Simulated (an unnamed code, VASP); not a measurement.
**Cross-check of SnO2 (SnO2(110), stoichiometric) between VASP and the unnamed code**

Wanted: the spread between two codes on one cell, functional and k mesh. The cell is taken from a series of runs on this material, whose earlier steps may have relaxed, scaled, displaced or heated it; both programs get it as it stands.

Method: plane waves, with VASP 6.6.1 beside it; PBEsol and PBE, spin-orbit coupling, in the unnamed code.

## 1. The structure

The cell holds 24 atoms: 16 O and 8 Sn. Its edges and angles: a = 3.187 Å, b = 6.701 Å, c = 28.636 Å, α = 90.0°, β = 90.0°, γ = 90.0°. Vacuum lies along c.

## 2. VASP: single point, PBEsol

With cell and atoms fixed, the geometry can't cause a difference; cores, projectors, grids and the points listed under the comparison can.

Lines of VASP's logs that name or quote its potential files are left out.

The input, INCAR:

```
SYSTEM = SnO2
PREC = Accurate
ENCUT = 520
EDIFF = 1E-06
NELM = 120
ISMEAR = -1
SIGMA = 0.01
LREAL = .FALSE.
ALGO = Normal
GGA = PS
NBANDS = 128
LORBIT = 11
LWAVE = .FALSE.
LCHARG = .FALSE.
ISIF = 2
LDIPOL = .TRUE.
IDIPOL = 3
DIPOL = 0.5 0.5 0.501
LVHAR = .TRUE.
LASPH = .TRUE.
GGA_COMPAT = .FALSE.
EFERMI = MIDGAP
NELMDL = -8
KPAR = 4
```

The input, POSCAR:

```
SnO2
1.0
    3.1865000000      0.0000000000      0.0000000000
    0.0000000000      6.7005438585      0.0000000000
    0.0000000000      0.0000000000     28.6358856084
O Sn
16 8
Direct
    0.0000000000      0.0000000000      0.2741980256
    0.5000000000      0.3141613427      0.3142909090
    0.5000000000      0.6858386573      0.3142909090
    0.0000000000      0.0000000000      0.3681339616
    0.0000000000      0.5000000000      0.3944948963
    0.5000000000      0.8071000000      0.4415022120
    0.5000000000      0.1929000000      0.4415022120
    0.0000000000      0.5000000000      0.4866391052
    0.0000000000      0.0000000000      0.5133608948
    0.5000000000      0.6956312974      0.5600237730
    0.5000000000      0.3043687026      0.5600237730
    0.0000000000      0.0000000000      0.6057026968
    0.0000000000      0.5000000000      0.6349655893
    0.5000000000      0.8141471504      0.6865779634
    0.5000000000      0.1858528496      0.6865779634
    0.0000000000      0.5000000000      0.7289291964
    0.5000000000      0.0000000000      0.3162922951
    0.0000000000      0.5000000000      0.3240212290
    0.5000000000      0.5000000000      0.4415022120
    0.0000000000      0.0000000000      0.4415022120
    0.5000000000      0.0000000000      0.5581911561
    0.0000000000      0.5000000000      0.5624403775
    0.5000000000      0.5000000000      0.6869901455
    0.0000000000      0.0000000000      0.6759836492
```

The input, KPOINTS:

```
Automatic mesh
0
Gamma
10 4 1
0 0 0
```

Potentials, in the order of the species: O and Sn_d (PBE family, release 64).

Command:

```console
$ mpirun -np 4 vasp_std
```

Numbers of over 12 decimals in the logs are rounded to 6 here.

The program printed:

```text
[banner, memory and clock lines left out]
running    4 mpi-ranks, on    1 nodes
 distrk:  each k-point on    1 cores,    4 groups
 distr:  one band on    1 cores,    1 groups

 POSCAR found type information on POSCAR O Sn
 POSCAR found :  2 types and      24 ions
|                                                                             |
|               ----> ADVICE to this user running VASP <----                  |
|                                                                             |
|     You have a (more or less) 'large supercell' and for larger cells it     |
|     might be more efficient to use real-space projection operators.         |
|     Therefore, try LREAL= Auto in the INCAR file.                           |
|     Mind: For very accurate calculation, you might also keep the            |
|     reciprocal projection scheme (i.e. LREAL=.FALSE.).                      |
|                                                                             |

|                                                                             |
|               ----> ADVICE to this user running VASP <----                  |
|                                                                             |
|     You enforced a specific xc type in the INCAR file but a different       |
|     [... a line on the potential file left out ...]
|     I HOPE YOU KNOW WHAT YOU ARE DOING!                                     |
|                                                                             |

 LDA part: xc-table for (Slater+PW92), standard interpolation
 POSCAR, INCAR and KPOINTS ok, starting setup
 FFT: planning ... GRIDC
 FFT: planning ... GRID_SOFT
 FFT: planning ... GRID
 WAVECAR not read
 entering main loop
       N       E                     dE             d eps       ncg     rms          rms(c)
DAV:   1     0.350061442245E+04    0.35006E+04   -0.91053E+04  4752   0.199E+03
DAV:   2     0.557649018167E+03   -0.29430E+04   -0.28210E+04  5312   0.601E+02
DAV:   3    -0.114957206667E+03   -0.67261E+03   -0.65828E+03  5216   0.276E+02
DAV:   4    -0.176348646964E+03   -0.61391E+02   -0.60432E+02  5528   0.908E+01
DAV:   5    -0.178642907480E+03   -0.22943E+01   -0.22806E+01  5328   0.177E+01
DAV:   6    -0.178772894274E+03   -0.12999E+00   -0.12994E+00  6352   0.406E+00
DAV:   7    -0.178775641908E+03   -0.27476E-02   -0.27473E-02  6032   0.576E-01
DAV:   8    -0.178775791308E+03   -0.14940E-03   -0.14940E-03  7128   0.127E-01    0.300E+01
DAV:   9    -0.155209912791E+03    0.23566E+02   -0.86668E+01  7232   0.735E+01    0.113E+01
DAV:  10    -0.155651200002E+03   -0.44129E+00   -0.10602E+01  5320   0.983E+00    0.704E+00
DAV:  11    -0.155433994800E+03    0.21721E+00   -0.20679E+00  6336   0.747E+00    0.218E+00
DAV:  12    -0.155318098501E+03    0.11590E+00   -0.56939E-01  6744   0.491E+00    0.513E-01
DAV:  13    -0.155326583254E+03   -0.84848E-02   -0.85684E-02  5344   0.119E+00    0.323E-01
DAV:  14    -0.155330484192E+03   -0.39009E-02   -0.71288E-03  6072   0.340E-01    0.187E-01
[...]
DAV:  23    -0.155336250162E+03   -0.19350E-04   -0.14114E-06  3560   0.326E-03    0.125E-03
DAV:  24    -0.155336270165E+03   -0.20003E-04   -0.83182E-07  3392   0.287E-03    0.629E-04
DAV:  25    -0.155336278341E+03   -0.81758E-05   -0.32762E-07  3400   0.198E-03    0.427E-04
DAV:  26    -0.155336285751E+03   -0.74102E-05   -0.28272E-07  3320   0.132E-03    0.356E-04
DAV:  27    -0.155336290856E+03   -0.51055E-05   -0.26651E-07  3336   0.129E-03    0.196E-04
DAV:  28    -0.155336293130E+03   -0.22733E-05   -0.91887E-08  3320   0.922E-04    0.149E-04
DAV:  29    -0.155336294812E+03   -0.16826E-05   -0.57202E-08  3128   0.592E-04    0.983E-05
DAV:  30    -0.155336295526E+03   -0.71360E-06   -0.27263E-08  3120   0.461E-04
   1 F= -.15533630E+03 E0= -.15533630E+03  d E =-.525458E-10
```

OUTCAR, selected parts (step 2):

```text
ion  position               nearest neighbor table
   1  0.000  0.000  0.274-  17 2.00  17 2.00
   2  0.500  0.314  0.314-  18 2.04  18 2.04  17 2.11
   3  0.500  0.686  0.314-  18 2.04  18 2.04  17 2.11
   4  0.000  0.000  0.368-  20 2.10  17 2.18  17 2.18
   5  0.000  0.500  0.394-  18 2.02  19 2.09  19 2.09
   6  0.500  0.807  0.442-  20 2.05  20 2.05  19 2.06
   7  0.500  0.193  0.442-  20 2.05  20 2.05  19 2.06
   8  0.000  0.500  0.487-  19 2.05  19 2.05  22 2.17
   9  0.000  0.000  0.513-  21 2.05  21 2.05  20 2.06
  10  0.500  0.696  0.560-  21 2.04  22 2.06  22 2.06
  11  0.500  0.304  0.560-  21 2.04  22 2.06  22 2.06
  12  0.000  0.000  0.606-  24 2.01  21 2.10  21 2.10
  13  0.000  0.500  0.635-  22 2.08  23 2.18  23 2.18
  14  0.500  0.814  0.687-  24 2.04  24 2.04  23 2.10
  15  0.500  0.186  0.687-  24 2.04  24 2.04  23 2.10
  16  0.000  0.500  0.729-  23 2.00  23 2.00
  17  0.500  0.000  0.316-   1 2.00   1 2.00   3 2.11   2 2.11   4 2.18   4 2.18  18 3.72  18 3.72
                            18 3.72  18 3.72
  18  0.000  0.500  0.324-   5 2.02   3 2.04   2 2.04   2 2.04   3 2.04  17 3.72  17 3.72  17 3.72
                            17 3.72  19 3.72  19 3.72
  19  0.500  0.500  0.442-   8 2.05   8 2.05   6 2.06   7 2.06   5 2.09   5 2.09  20 3.71  20 3.71
                            20 3.71  20 3.71  18 3.72  18 3.72
  20  0.000  0.000  0.442-   6 2.05   7 2.05   6 2.05   7 2.05   9 2.06   4 2.10  21 3.70  21 3.70
                            19 3.71  19 3.71  19 3.71  19 3.71
  21  0.500  0.000  0.558-  10 2.04  11 2.04   9 2.05   9 2.05  12 2.10  12 2.10  20 3.70  20 3.70
                            22 3.71  22 3.71  22 3.71  22 3.71  24 3.73  24 3.73
  22  0.000  0.500  0.562-  10 2.06  11 2.06  10 2.06  11 2.06  13 2.08   8 2.17  21 3.71  21 3.71
                            21 3.71  21 3.71
  23  0.500  0.500  0.687-  16 2.00  16 2.00  14 2.10  15 2.10  13 2.18  13 2.18  24 3.72  24 3.72
                            24 3.72  24 3.72
  24  0.000  0.000  0.676-  12 2.01  14 2.04  15 2.04  14 2.04  15 2.04  23 3.72  23 3.72  23 3.72
                            23 3.72  21 3.73  21 3.73

  LATTYP: Found a simple orthorhombic cell.
 ALAT       =     3.1865000000
 B/A-ratio  =     2.1027911058
 C/A-ratio  =     8.9866265835

 Subroutine GETGRP returns: Found  4 space group operations
 (whereof  4 operations were pure point group operations)

The static configuration has the point symmetry C_2v.

 Found     18 irreducible k-points:

   k-points           NKPTS =     18   k-points in BZ     NKDIM =     18   number of bands    NBANDS=    128

   dimension x,y,z NGX =    24 NGY =   50 NGZ =  216
   dimension x,y,z NGXF=    48 NGYF=  100 NGZF=  432

   ENCUT  =  520.0 eV  38.22 Ry    6.18 a.u.   5.92 12.46 53.24*2*pi/ulx,y,z

   NELECT =     208.0000    total number of electrons

 k-points in reciprocal lattice and weights: Automatic mesh
   0.00000000  0.00000000  0.00000000       0.025
   0.10000000  0.00000000  0.00000000       0.050
   0.20000000  0.00000000  0.00000000       0.050
   0.30000000  0.00000000  0.00000000       0.050
   0.40000000  0.00000000  0.00000000       0.050
   0.50000000  0.00000000  0.00000000       0.025
   0.00000000  0.25000000  0.00000000       0.050
   0.10000000  0.25000000  0.00000000       0.100
   0.20000000  0.25000000  0.00000000       0.100
[...]
0.40000000  0.50000000  0.00000000       0.050
   0.50000000  0.50000000  0.00000000       0.025

 dipolmoment           0.000000      0.000000     -0.043218 electrons x Angstroem

 average (electrostatic) potential at core
       1 -73.3118       2 -75.4522       3 -75.4522       4 -74.2274       5 -75.5011
       6 -75.1770       7 -75.1770       8 -75.1096       9 -75.5393      10 -75.5268
      11 -75.5268      12 -75.7948      13 -74.7296      14 -75.8528      15 -75.8528
      16 -73.7906      17-105.4999      18-107.0069      19-106.5925      20-106.3689
      21-106.9272      22-106.7462      23-105.9627      24-107.4039

 E-fermi :  -0.3734

 k-point     1 :       0.0000    0.0000    0.0000
  band No.  band energies     occupation
    ...
    100      -1.5207      2.00000
    101      -1.4341      2.00000
    102      -1.1626      2.00000
    103      -1.0874      2.00000
    104      -0.6761      2.00000
    105      -0.1727      0.00000
    106       0.4395      0.00000
    107       1.2241      0.00000
    108       2.3735      0.00000
    109       2.9802      0.00000
    ...

 k-point     2 :       0.1000    0.0000    0.0000
  band No.  band energies     occupation
    ...
    100      -1.5584      2.00000
    101      -1.3983      2.00000
    102      -1.2138      2.00000
    103      -1.1290      2.00000
    104      -0.6371      2.00000
    105       0.2984      0.00000
    106       0.8338      0.00000
    107       1.5008      0.00000
    108       2.5482      0.00000
    109       3.1308      0.00000
    ...

 k-point     3 :       0.2000    0.0000    0.0000
  band No.  band energies     occupation
    ...
    100      -1.6269      2.00000
    101      -1.4103      2.00000
    102      -1.1396      2.00000
    103      -1.0788      2.00000
    104      -0.5844      2.00000
    105       1.3008      0.00000
    106       1.7053      0.00000
    107       2.1241      0.00000
    108       2.9283      0.00000
    109       3.3933      0.00000
    ...

  Total       -0.7259631     10.4085118     -6.1570224      0.0000000      0.0000000      0.0000000
  in kB       -1.9023505     27.2749915    -16.1341733      0.0000000      0.0000000      0.0000000
  external PRESSURE =       3.0794892 kB  Pullay stress =       0.0000000 kB

  energy-cutoff  :      520.00
  volume of cell :      611.41
      direct lattice vectors                 reciprocal lattice vectors
     3.186500000  0.000000000  0.000000000     0.313823945  0.000000000  0.000000000
     0.000000000  6.700543858  0.000000000     0.000000000  0.149241617  0.000000000
     0.000000000  0.000000000 28.635885608     0.000000000  0.000000000  0.034921218

 POSITION                                       TOTAL-FORCE (eV/Angst)
 -----------------------------------------------------------------------------------
      0.00000      0.00000      7.85190         0.000000      0.000000      0.279155
      1.59325      2.10505      9.00000         0.000000      0.031830      0.054937
      1.59325      4.59549      9.00000        -0.000000     -0.031830      0.054937
      0.00000      0.00000     10.54184         0.000000      0.000000     -0.049417
      0.00000      3.35027     11.29671         0.000000      0.000000      0.057657
      1.59325      5.40801     12.64281         0.000000     -0.473872      0.167554
      1.59325      1.29253     12.64281         0.000000      0.473872      0.167554
      0.00000      3.35027     13.93534         0.000000      0.000000      0.780421
      0.00000      0.00000     14.70054         0.000000      0.000000      0.307215
      1.59325      4.66111     16.03678         0.000000     -0.041450      0.002437
      1.59325      2.03944     16.03678         0.000000      0.041450      0.002437
      0.00000      0.00000     17.34483         0.000000      0.000000     -0.056169
      0.00000      3.35027     18.18280         0.000000      0.000000      0.047170
      1.59325      5.45523     19.66077         0.000000      0.032267     -0.056296
      1.59325      1.24532     19.66077         0.000000     -0.032267     -0.056296
      0.00000      3.35027     20.87353         0.000000      0.000000     -0.280221
      1.59325      0.00000      9.05731         0.000000      0.000000      0.053818
      0.00000      3.35027      9.27863         0.000000      0.000000      0.184660
      1.59325      3.35027     12.64281         0.000000      0.000000      0.273651
      0.00000      0.00000     12.64281         0.000000      0.000000     -1.660576
      1.59325      0.00000     15.98430         0.000000      0.000000     -0.002605
      0.00000      3.35027     16.10598         0.000000      0.000000     -0.038182
      1.59325      3.35027     19.67257         0.000000      0.000000     -0.058375
      0.00000      0.00000     19.35739         0.000000      0.000000     -0.175464
 -----------------------------------------------------------------------------------
    total drift:                                0.000000      0.000000      0.001857

  FREE ENERGIE OF THE ION-ELECTRON SYSTEM (eV)
  ---------------------------------------------------
  free  energy   TOTEN  =      -155.3362955258 eV

  energy  without entropy=     -155.3362955258  energy(sigma->0) =     -155.33629553

 vacuum level on the upper side and lower side of the slab         6.413         6.780

 total charge
# of ion       s       p       d       tot
------------------------------------------
    1        1.573   3.394   0.000   4.967
    2        1.568   3.455   0.000   5.023
    3        1.568   3.455   0.000   5.023
    4        1.560   3.416   0.000   4.976
    5        1.555   3.487   0.000   5.042
    6        1.557   3.494   0.000   5.051
    7        1.557   3.494   0.000   5.051
    8        1.555   3.469   0.000   5.025
    9        1.556   3.498   0.000   5.054
   10        1.557   3.489   0.000   5.046
   11        1.557   3.489   0.000   5.046
   12        1.555   3.486   0.000   5.041
   13        1.559   3.421   0.000   4.981
   14        1.567   3.455   0.000   5.022
   15        1.567   3.455   0.000   5.022
   16        1.573   3.395   0.000   4.968
   17        0.920   1.079  10.339  12.339
   18        0.933   1.087  10.320  12.340
   19        0.887   1.096  10.376  12.359
   20        0.890   1.102  10.381  12.372
   21        0.886   1.104  10.384  12.375
   22        0.890   1.061  10.348  12.298
   23        0.919   1.080  10.340  12.338
   24        0.930   1.085  10.318  12.334
--------------------------------------------------
tot         32.237  64.048  82.807 179.092

[... 3 further parts left out ...]
```

(Part 1 of 2 ends here.)

[Lines on the potential files, build, host, timing and source positions are cut from VASP's logs without a mark.]

[Logs are printed without paths, hosts, clocks, repeated set-up lines and the standing remarks that a program may print on its own settings, such as how far it seeks lower states.]

[Hosts, paths, dates, database ids (printed as entryN), source tags and the programs' standing remarks are cut or masked in the printed files.]

[VASP runs that did not converge can be left out without a line of their own.]
